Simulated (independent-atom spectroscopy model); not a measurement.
## X-ray fluorescence of Ti₄AlN₃

Material: Ti₄AlN₃, density 4.775 g/cm³ (from a cell in the Crystallography Open Database). Calculated with the Sherman equation for a thick sample under monochromatic light: primary fluorescence only, ideal detector. Only a fixed set of main lines is modelled (Kα, Kβ; from Sc Lℓ, Lη, Lα, Lβ1-4,6,15, Lγ1-3; from Gd Mα and Mβ, which are rough), and Siegbahn partners within 80 eV are merged at their weighted mean. Lines under 1 keV or 0.3 % are left out.

Conditions: 12 keV photons, incidence 90°, take-off 30° from the surface.

| energy (keV) | assignment | relative intensity | depth (μm) |
| --- | --- | --- | --- |
| 4.509 | Ti Kα1,2 | 100.0 | 7.5 |
| 4.932 | Ti Kβ1,3 | 15.9 | 9.2 |

The depth is the 1/e sampling depth of each line in this geometry.

No peak is listed for Al, N: its lines are not excited, lie outside the range or fall under the cut.
